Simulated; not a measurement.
Input and command of a calculation (plane waves; scalar-relativistic PAW potentials unless the input names others):

```yaml
crystal:
  lattice:
    - [-3.6685057108, 0.0, 0.0]
    - [-1.8342528554, -3.1770191394, 0.0]
    - [0.0, 0.0, 12.1526800492]
  atoms:
    - { symbol: Sn, position: [0.3333333333, 0.3333333333, 0.2398392048] }
    - { symbol: Sn, position: [0.6666666667, 0.6666666667, 0.7192676108] }
    - { symbol: S, position: [0.6666666667, 0.6666666667, 0.3614222932] }
    - { symbol: S, position: [0.3333333333, 0.3333333333, 0.8408506992] }
    - { symbol: S, position: [0.0, 0.0, 0.5974552633] }
    - { symbol: S, position: [0.0, 1.0, 0.1180268573] }
basis:
  ecutwfc: 420
kpoints:
  mp_grid: { grid: [8, 8, 3] }
hamiltonian:
  xc: pbe
  dispersion: d3bj
  pseudopotentials: { kind: nc }
scf:
  occupations: { method: gaussian, width: 0.05 }
  max_iter: 60
output:
  forces: true
  eigenvalues: true
  stress: true
magnetization:
  spin_polarized: true
  spin_orbit: true
```

```bash
dft run input.yaml --threads 2 --pin off --max-ram 5120MiB --backend cpu --events-out ev --progress --plain --runs-dir out
```

Q: Will this input run?

A: The program refuses it, because of spin-orbit coupling on scalar files and without noncollinear: true (magnetization: not typed → {"spin_polarized": true, "spin_orbit": true}; hamiltonian.pseudopotentials: not typed → {"kind": "nc"}). Without those keys it is accepted.

Abridged log:
```
Error: 2 input errors — fix all and re-run
  1. inconsistent input (magnetization.spin_orbit, magnetization.noncollinear): true requires noncollinear: true — spin–orbit coupling acts on 2-spinor wavefunctions; set both flags
  2. inconsistent input (magnetization.spin_orbit, hamiltonian.pseudopotentials.kind): true requires a fully-relativistic hamiltonian.pseudopotentials.kind (nc_fr or paw_fr), or kind: all_electron without datasets and paw, which then solves Dirac's equation on LAPW. paw_fr resolves this project's PAW files (source: dft) by j as it reads them
```